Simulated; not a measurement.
TlBr:

```
Tl Br
1.0
     0.00000    3.34204    3.34204
     3.34204    0.00000    3.34204
     3.34204    3.34204    0.00000
Tl Br
1 1
Direct
  0.00000 0.00000 0.00000
  0.50000 0.50000 0.50000
```

The cell comes from a database or a generator and needn't be the stable form of this composition.

| Property | Result |
| --- | --- |
| Program | unnamed code |
| Task | relaxation of cell and atoms |
| Functional | PBEsol |
| Potentials or basis | all-electron LAPW, scalar-relativistic |
| Basis error allowed | 0.001 eV/atom |
| k mesh | 7 × 7 × 7 |
| Occupations | fermi-dirac, width 0.05 eV |
| Spin | no spin polarisation |

At the start: volume 37.33 Å³/atom.

Q: How do energy, volume and symmetry change on relaxing?

A: Over 5 steps the energy falls by 6.9 meV/atom and the volume is 35.29 Å³/atom (-5.5 %); space group Fm-3m (No. 225, to 0.05 Å).

Step by step:
```csv
step,energy change (eV),largest force (eV/Å),volume (Å³)
1,0.0000,0.0000,74.66
2,-0.0111,0.0000,72.32
3,-0.0138,0.0000,70.35
4,-0.0138,0.0000,70.58
5,-0.0138,0.0000,70.58
```

Final structure:
```yaml
crystal:
  lattice:
    - [0.00000, 3.28002, 3.28002]
    - [3.28002, 0.00000, 3.28002]
    - [3.28002, 3.28002, 0.00000]
  atoms:
    - { symbol: Tl, position: [0.00000, 0.00000, 0.00000] }
    - { symbol: Br, position: [0.50000, 0.50000, 0.50000] }
```

Cost: the PBEsol cell relaxation behind this (2 atoms in its input) took 20 s on one thread of Arm Neoverse V1, with a peak memory of 0.28 GiB. The command was `dft run input.yaml --threads 1 --pin off --max-ram 3072MiB --backend cpu --events-out ev --progress --plain --runs-dir out`. The host was shared, so the time is rough. The program was a development build.
